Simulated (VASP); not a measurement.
# InAs (P6_3mc) in VASP: notebook, part 2 of 3

VASP 6.6.1. The steps go on from the part before.

## Step 4: Relaxation of cell and atoms, LDA

INCAR reads:

```
PREC     = Accurate       # precision mode
ENCUT    = 600            # plane-wave cutoff, eV
EDIFF    = 1E-7           # SCF threshold, eV
ISMEAR   = -1             # smearing method
SIGMA    = 0.05           # smearing width, eV
LREAL    = F              # projectors in reciprocal space
LASPH    = T              # aspherical terms in the spheres
NELM     = 100            # most SCF steps
ALGO     = Normal         # electronic algorithm
ISIF     = 3              # what is computed and relaxed
LWAVE    = F              # write WAVECAR
LCHARG   = F              # write CHGCAR
GGA      = CA             # functional
IBRION   = 2              # ionic algorithm
NSW      = 60             # ionic steps
EDIFFG   = -0.01          # ionic threshold
```

KPOINTS reads:

```
Automatic mesh
0
Gamma
  7 7 4
```

POSCAR reads:

```
InAs
1.0
    4.3113997005      0.0000000000      0.0000000000
   -2.1556998503      3.7337816665      0.0000000000
    0.0000000000      0.0000000000      7.0887855800
In As
2 2
Direct
    0.3333333333      0.6666666667      0.0005881400
    0.6666666667      0.3333333333      0.5005881400
    0.3333333333      0.6666666667      0.3749118600
    0.6666666667      0.3333333333      0.8749118600
```

Potentials or basis: VASP PAW LDA potentials, release 64 (In_d, As).

Command:

```console
$ cat potpaw_LDA.64/In_d/POTCAR potpaw_LDA.64/As/POTCAR > POTCAR
$ mpirun -np 1 vasp_std > vasp.out
```

OUTCAR:

```text
PREC = Accurate
   ENCUT = 600
   EDIFF = 1E-7
   ISMEAR = -1
   LREAL = F
   LASPH = T
   NELM = 100
   ISIF = 3
   GGA = CA
   IBRION = 2
   NSW = 60
   EDIFFG = -0.01

 ion  position               nearest neighbor table
   1  0.333  0.667  0.001-   4 2.64   4 2.64   4 2.64   3 2.65
   2  0.667  0.333  0.501-   3 2.64   3 2.64   3 2.64   4 2.65
   3  0.333  0.667  0.375-   2 2.64   2 2.64   2 2.64   1 2.65
   4  0.667  0.333  0.875-   1 2.64   1 2.64   1 2.64   2 2.65

  LATTYP: Found a hexagonal cell.
 ALAT       =     4.3113997005
 C/A-ratio  =     1.6441958697

  Lattice vectors:

 A1 = (   4.3113997005,   0.0000000000,   0.0000000000)
 A2 = (  -2.1556998503,   3.7337816665,   0.0000000000)
 A3 = (   0.0000000000,   0.0000000000,   7.0887855800)

Analysis of symmetry for initial positions (statically):
=====================================================================
 Subroutine PRICEL returns:
 Original cell was already a primitive cell.

 Routine SETGRP: Setting up the symmetry group for a
 hexagonal supercell.

 Subroutine GETGRP returns: Found 12 space group operations
 (whereof  6 operations were pure point group operations)
 out of a pool of 24 trial point group operations.

The static configuration has the point symmetry C_3v.
 The point group associated with its full space group is C_6v.

Analysis of symmetry for dynamics (positions and initial velocities):
=====================================================================
 Subroutine PRICEL returns:
 Original cell was already a primitive cell.

 Routine SETGRP: Setting up the symmetry group for a
 hexagonal supercell.

 Subroutine GETGRP returns: Found 12 space group operations
 (whereof  6 operations were pure point group operations)
 out of a pool of 24 trial point group operations.

The dynamic configuration has the point symmetry C_3v.
 The point group associated with its full space group is C_6v.

 Subroutine INISYM returns: Found 12 space group operations
 (whereof  6 operations are pure point group operations),
 and found     1 'primitive' translations

----------------------------------------------------------------------------------------

                                     Primitive cell

  volume of cell :     114.1140

  direct lattice vectors                    reciprocal lattice vectors
     4.311399700  0.000000000  0.000000000     0.231943236  0.133912490  0.000000000
    -2.155699850  3.733781667  0.000000000     0.000000000  0.267824980  0.000000000
     0.000000000  0.000000000  7.088785580     0.000000000  0.000000000  0.141067887

  length of vectors
     4.311399700  4.311399701  7.088785580     0.267824980  0.267824980  0.141067887

  position of ions in fractional coordinates (direct lattice)
     0.333333333  0.666666667  0.000588140
     0.666666667  0.333333333  0.500588140
     0.333333333  0.666666667  0.374911860
     0.666666667  0.333333333  0.874911860

  ion indices of the primitive-cell ions
   primitive index   ion index
                 1           1
                 2           2
                 3           3
                 4           4

----------------------------------------------------------------------------------------

 KPOINTS: Automatic mesh

Automatic generation of k-mesh.
 Grid dimensions read from file:
 generate k-points for:    7    7    4

 Generating k-lattice:

  Cartesian coordinates                     Fractional coordinates (reciprocal lattice)
     0.033134748  0.019130356  0.000000000     0.142857143 -0.000000000  0.000000000
     0.000000000  0.038260711  0.000000000     0.000000000  0.142857143  0.000000000
     0.000000000  0.000000000  0.035266972     0.000000000  0.000000000  0.250000000

  Length of vectors
     0.038260711  0.038260711  0.035266972

  Shift w.r.t. Gamma in fractional coordinates (k-lattice)
     0.000000000  0.000000000  0.000000000

 Subroutine IBZKPT returns following result:
 ===========================================

 Found     24 irreducible k-points:

 Following reciprocal coordinates:
            Coordinates               Weight
  0.000000  0.000000  0.000000      1.000000
  0.142857 -0.000000  0.000000      6.000000
  0.285714 -0.000000  0.000000      6.000000
  0.428571  0.000000  0.000000      6.000000
  0.142857  0.142857  0.000000      6.000000
  0.285714  0.142857  0.000000     12.000000
[... 16 lines left out ...]
  0.428571  0.142857  0.500000      6.000000
  0.285714  0.285714  0.500000      6.000000
   k-points           NKPTS =     24   k-points in BZ     NKDIM =     24   number of bands    NBANDS=     22
   number of dos      NEDOS =    301   number of ions     NIONS =      4
   total plane-waves  NPLWV =  77760
   dimension x,y,z NGX =    36 NGY =   36 NGZ =   60
   dimension x,y,z NGXF=    72 NGYF=   72 NGZF=  120
   ions per type =               2   2
   NGX,Y,Z   is equivalent  to a cutoff of  13.88, 13.88, 14.07 a.u.
   NGXF,Y,Z  is equivalent  to a cutoff of  27.76, 27.76, 28.14 a.u.
 SYSTEM =  unknown system
   PREC   = accura    normal or accurate (medium, high low for compatibility)
   ISTART =      0    job   : 0-new  1-cont  2-samecut
   ICHARG =      2    charge: 1-file 2-atom 10-const
   ISPIN  =      1    spin polarized calculation?
   LNONCOLLINEAR =      F non collinear calculations
   LSORBIT =      F    spin-orbit coupling
   LASPH  =      T    aspherical Exc in radial PAW
   ENCUT  =  600.0 eV  44.10 Ry    6.64 a.u.   8.61  8.61 14.16*2*pi/ulx,y,z
   NELM   =    100;   NELMIN=  2; NELMDL= -5     # of ELM steps
   EDIFF  = 0.1E-06   stopping-criterion for ELM
   LREAL  =      F    real-space projection
   EDIFFG = -.1E-01   stopping-criterion for IOM
   NSW    =     60    number of steps for IOM
   IBRION =      2    ionic relax: 0-MD 1-quasi-New 2-CG
   NFREE  =      1    steps in history (QN), initial steepest desc. (CG)
   ISIF   =      3    stress and relaxation
   ISYM   =      2    0-nonsym 1-usesym 2-fastsym
   POTIM  = 0.5000    time-step for ionic-motion
   TEBEG  =    0.0;   TEEND  =   0.0 temperature during run
   PSTRESS=    0.0 pullay stress
   NELECT =      36.0000    total number of electrons
   NUPDOWN=      -1.0000    fix difference up-down
   EMIN   =  10.00;   EMAX   =-10.00  energy-range for DOS
   EFERMI =   0.00;   METHOD = LEGACY
   ISMEAR =    -1;   SIGMA  =   0.05  broadening in eV -4-tet -1-fermi 0-gaus
   EFERMI_NEDOS =   21; number of points for ismear=-14 and -15
   IALGO  =     38    algorithm
   IMIX   =      4    mixing-type and parameters
     AMIX     =   0.40;   BMIX     =  1.00
     AMIX_MAG =   1.60;   BMIX_MAG =  1.00
  volume/ion in A,a.u.               =      28.53       192.52
  Fermi-wavevector in a.u.,A,eV,Ry     =   1.114455  2.106015 16.898580  1.242011
  Thomas-Fermi vector in A             =   2.251050
   LORBIT       =      0    0 simple, 1 ext, 2 COOP (PROOUT), +10 PAW based schemes
   GGA     = CA    functional components
   LHFCALC =     F    Hartree Fock is set to
   AEXX    =    0.0000 exact exchange contribution
   IVDW    =     0    specifies the selected vdW correction
   LEPSILON=     F    determine dielectric tensor
   LRPA    =     F    only Hartree local field effects (RPA)
 conjugate gradient relaxation of ions
 non-spin polarized calculation
  energy-cutoff  :      600.00
  volume of cell :      114.11
 maximum number of plane-waves:      3841
 NGX is ok and might be reduce to    36
   NGX = 17   NGY = 17   NGZ = 29

--------------------------------------- Ionic step        1  -------------------------------------------

 number of electron      35.9999994 magnetization

 Free energy of the ion-electron system (eV)
  ---------------------------------------------------
  ext. energy  EPLUGINS =         0.00000000
  ---------------------------------------------------
  free energy    TOTEN  =       -17.98798015 eV

  energy without entropy =      -17.98679864  energy(sigma->0) =      -17.98738940

 E-fermi :   4.0921     XC(G=0):  -9.2722

 val. band max:        4.0715795938   @ k =   0.0000   0.0000   0.0000
 cond. band min:       4.5940849336   @ k =   0.0000   0.0000   0.0000
 fundamental gap:      0.5225053397
 Fermi energy:         4.0920572024

 k-point     1 :       0.0000    0.0000    0.0000
  band No.  band energies     occupation
      1     -10.3898      2.00000
      2     -10.2772      2.00000
      3     -10.2728      2.00000
      4     -10.2728      2.00000
      5     -10.2548      2.00000
      6     -10.2548      2.00000
[... 662 lines left out ...]
  energy  without entropy=      -18.0115257860  energy(sigma->0) =      -18.01208857

--------------------------------------- Ionic step        3  -------------------------------------------

 number of electron      36.0000004 magnetization

 Free energy of the ion-electron system (eV)
  ---------------------------------------------------
  ext. energy  EPLUGINS =         0.00000000
  ---------------------------------------------------
  free energy    TOTEN  =       -18.01839922 eV

  energy without entropy =      -18.01726599  energy(sigma->0) =      -18.01783261

 E-fermi :   4.4871     XC(G=0):  -9.4388

 val. band max:        4.4687346909   @ k =   0.0000   0.0000   0.0000
 cond. band min:       5.0581346720   @ k =   0.0000   0.0000   0.0000
 fundamental gap:      0.5893999810
 Fermi energy:         4.4871273314

 k-point     1 :       0.0000    0.0000    0.0000
  band No.  band energies     occupation
      1     -10.0934      2.00000
      2      -9.9609      2.00000
      3      -9.9556      2.00000
      4      -9.9556      2.00000
      5      -9.9349      2.00000
      6      -9.9349      2.00000
[... 620 lines left out ...]
  FREE ENERGIE OF THE ION-ELECTRON SYSTEM (eV)
  ---------------------------------------------------
  free  energy   TOTEN  =       -18.0183992203 eV

  energy  without entropy=      -18.0172659910  energy(sigma->0) =      -18.01783261

 reached required accuracy - stopping structural energy minimisation
```

It took 3.2 min on 1 thread of Intel Xeon Platinum 8488C (Sapphire Rapids), shared host; peak memory 0.26 GiB.

Results:

```
Free energy                            : -18.0184 eV
Relaxed volume                         : 27.43 Å³/atom
Relaxed cell                           : a = 4.256 Å, b = 4.256 Å, c = 6.995 Å, α = 90.00°, β = 90.00°, γ = 120.00°
Space group after relaxing (to 0.05 Å) : P6_3mc (No. 186)
Energy gained by relaxing              : 7.6 meV/atom
Ionic steps                            : 3
Pressure after relaxing                : 0.0 GPa
Largest force after relaxing           : 0.006 eV/Å
Band gap on the k mesh                 : none (metal or under the smearing width)
```

Forces in eV/Å, atoms in the order of the input:
```
In   0.000  0.000  0.006
In   0.000  0.000  0.006
As   0.000  0.000 -0.006
As   0.000  0.000 -0.006
```

Step by step:
```tsv
step	energy change (eV)	largest force (eV/Å)	pressure (GPa)	volume (Å³)
1	0.0000	0.0008	-2.14	114.11
2	-0.0247	0.0081	1.04	107.93
3	-0.0304	0.0055	0.01	109.73
```

Final structure:
```xyz
4
Lattice="4.2562 0.0000 0.0000 -2.1281 3.6860 0.0000 0.0000 0.0000 6.9947" Properties=species:S:1:pos:R:3 pbc="T T T"
In    0.0000    2.4573    0.0041
In    2.1281    1.2287    3.5015
As    0.0000    2.4573    2.6224
As    2.1281    1.2287    6.1198
```

Caveat: this crystal is a semiconductor, whose small gap the functional closes, so the metal is an error of the method.

## Step 5: Relaxation of cell and atoms, PBEsol

INCAR reads:

```
PREC = Accurate ; ENCUT = 600
EDIFF = 1E-6 ; ISMEAR = -1
SIGMA = 0.05 ; LREAL = F
LASPH = T ; NELM = 100
ALGO = Fast ; ISIF = 3
LWAVE = F ; LCHARG = F
GGA = PS ; IBRION = 2
NSW = 40 ; EDIFFG = -0.02
```

KPOINTS is that of step 4.

POSCAR is that of step 4.

Potentials or basis: VASP PAW PBE potentials, release 64 (In_d, As).

Command:

```console
$ cat potpaw_PBE.64/In_d/POTCAR potpaw_PBE.64/As/POTCAR > POTCAR
$ mpirun -np 1 vasp_std > vasp.out
```

Run time: 2.5 min. Hardware: 1 thread of Intel Xeon Platinum 8488C (Sapphire Rapids), shared host; peak memory 0.31 GiB.

It converged, with:

| Item | Value |
| --- | --- |
| Free energy | -16.9431 eV |
| Relaxed volume | 28.25 Å³/atom |
| Relaxed cell | a = 4.298 Å, b = 4.298 Å, c = 7.062 Å, α = 90.00°, β = 90.00°, γ = 120.00° |
| Space group after relaxing (to 0.05 Å) | P6_3mc (No. 186) |
| Energy gained by relaxing | 0.5 meV/atom |
| Ionic steps | 3 |
| Pressure after relaxing | 0.0 GPa |
| Band gap on the k mesh | none (metal or under the smearing width) |

Step by step:
```csv
step,energy change (eV),largest force (eV/Å),pressure (GPa),volume (Å³)
1,0.0000,0.0031,-0.52,114.11
2,-0.0016,0.0034,0.19,112.60
3,-0.0019,0.0007,0.05,112.99
```

Final structure:
```xyz
4
Lattice="4.2981 0.0000 0.0000 -2.1490 3.7222 0.0000 0.0000 0.0000 7.0624" Properties=species:S:1:pos:R:3 pbc="T T T"
In    0.0000    2.4815    0.0043
In    2.1490    1.2407    3.5355
As    0.0000    2.4815    2.6477
As    2.1490    1.2407    6.1788
```

Levels at points of the mesh, in eV from the Fermi level:
```tsv
k point	band 14	band 15	band 16	band 17	band 18	band 19	band 20	band 21	band 22
(0.00, 0.00, 0.00)	-1.05	-1.05	-0.40	-0.12	-0.02	-0.02	0.58	3.66	3.66
(0.00, 0.00, 0.50)	-3.80	-0.60	-0.60	-0.60	-0.60	1.13	1.13	4.31	4.31
```

Caveat: the PAW data sets were made with another functional, which shifts forces and pressure a little; this crystal is a semiconductor, whose small gap the functional closes, so the metal is an error of the method.

[end of part 2 of 3]
